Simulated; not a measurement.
WO₃: ¹⁷O NMR of the central transition

Cell: an entry of the Crystallography Open Database (COD), atoms as given.

Space group P2_1/c (No. 14); a = 5.2610, b = 5.1280, c = 7.6500 Å, β = 92.05°.

| site | Wyckoff | site symmetry | x | y | z |
| --- | --- | --- | --- | --- | --- |
| W | 4e | 1 | 0.2563 | 0.2681 | 0.2882 |
| O5 | 4e | 1 | 0.9580 | 0.0390 | 0.2020 |
| O9 | 4e | 1 | 0.4420 | 0.9540 | 0.1990 |
| O13 | 4e | 1 | 0.2550 | 0.3270 | 0.0120 |

One atom of each set is listed.

Level of theory: DFT, PBE, plane waves and PAW, scalar-relativistic, 420 eV cutoff, Γ-centred 4×4×3 k-points, Fermi–Dirac smearing 0.02 eV.

¹⁷O has I = 5/2 and Q = -25.58 mb (Pyykkö 2018); at 28.2 T its Larmor frequency is ν₀ = 162.8 MHz. Only the quadrupole interaction is simulated: positions count from each site's isotropic chemical shift, and J coupling is left out, as are shift anisotropy and dipolar coupling, which fast spinning averages.

**Question.** What does the ¹⁷O spectrum (fast magic-angle spinning) show for each site?

**Answer.** 

```
site                     first shell  C_Q (MHz)     η  P_Q (MHz)  δ_QIS (ppm)  breadth (kHz)
  O5  2 W at 1.79–2.05 Å, angle 155°      -1.99  0.59       2.11        -1.01          0.379
  O9  2 W at 1.85–2.02 Å, angle 145°      -2.79  0.08       2.80        -1.77          0.633
 O13  2 W at 1.78–2.13 Å, angle 156°      -1.85  0.42       1.91       -0.824          0.311
```

δ_QIS = −(ν_Q²/30ν₀²)[I(I+1) − 3/4](1 + η²/3) × 10⁶ ppm with ν_Q = 3|C_Q|/[2I(2I−1)]; it falls as 1/B₀² in ppm, and the breadth as 1/B₀ in kHz.

At O5 V_zz points along the shorter of its two bonds, to W (within 7°). At O9 V_zz runs parallel to the line that joins its two neighbours (within 11°). At O13 V_zz points along the longer of its two bonds, to W (within 10°).

The largest force is 1.1 eV/Å, so the atoms aren't at the calculated equilibrium and relaxing them would move these values. Without spin–orbit coupling the gradients at and beside W can be off by some per cent, at some sites by more.

The run behind this (16 atoms in its input) took 33 s of wall time on one thread of Arm Neoverse V2. The command was `dft run input.yaml --threads 1 --pin off --max-ram 3072MiB --backend cpu --events-out ev --progress --plain --runs-dir out`. The host was shared with other jobs. The program was a development build.
